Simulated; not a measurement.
## ZnIn₂S₄: reading a single point

```
S Zn In
1.0
     3.82701    0.00000    0.00000
    -1.91350    3.31429    0.00000
    -1.91350    1.10476   12.27955
S Zn In
4 1 2
Direct
  0.45900 0.54100 0.37700
  0.29400 0.70600 0.88200
  0.87200 0.12800 0.61600
  0.04000 0.96000 0.12000
  0.39600 0.60400 0.18800
  0.16600 0.83400 0.49800
  0.93700 0.06300 0.81100
```

Method: PBE, no spin polarisation; PAW, plane waves to 420 eV, 8×8×8 Γ-centred mesh, fermi-dirac occupations (width 0.1 eV), atoms fixed.

- Electronic structure: It is a metal on this mesh, though the bands barely overlap, with about 0.28 states/eV a cell as the mean within 0.25 eV of the Fermi level, mostly S p (82 %).
- Contacts: S–Zn at 2.32 Å: least valence density 0.46 e/Å³ and ELF 0.28 there. S–In at 2.38 Å: least valence density 0.56 e/Å³ and ELF 0.33 there. These are pseudo-fields; inside the PAW spheres they differ from the all-electron ones.
- Formation energy: -0.49 eV an atom against the elements' usual phases (free molecules for gases, crystals otherwise, with no correction for O₂ or N₂), so it is bound against them; other compounds may still compete. Relaxing would lower it.
- Stress: The pressure is 5.1 GPa (compression positive), so with the atoms held at these fractions the cell would first expand; the forces are large, so a full relaxation may end otherwise. The principal stresses 4.4, 5.5, 5.5 GPa differ, so its shape would change too.
- Forces: The largest is on S2: 1.54 eV/Å, components (0.00, 0.00, 1.54). It makes 112° with the line to a nearest neighbour, In7 at 2.38 Å.

Origin: a database entry at a rescaled volume. Caveats: atoms or cell far from equilibrium.

Run time: the run behind this (7 atoms in its input) took 2.1 min (wall time) on one thread (processor not recorded). The program was a development build.
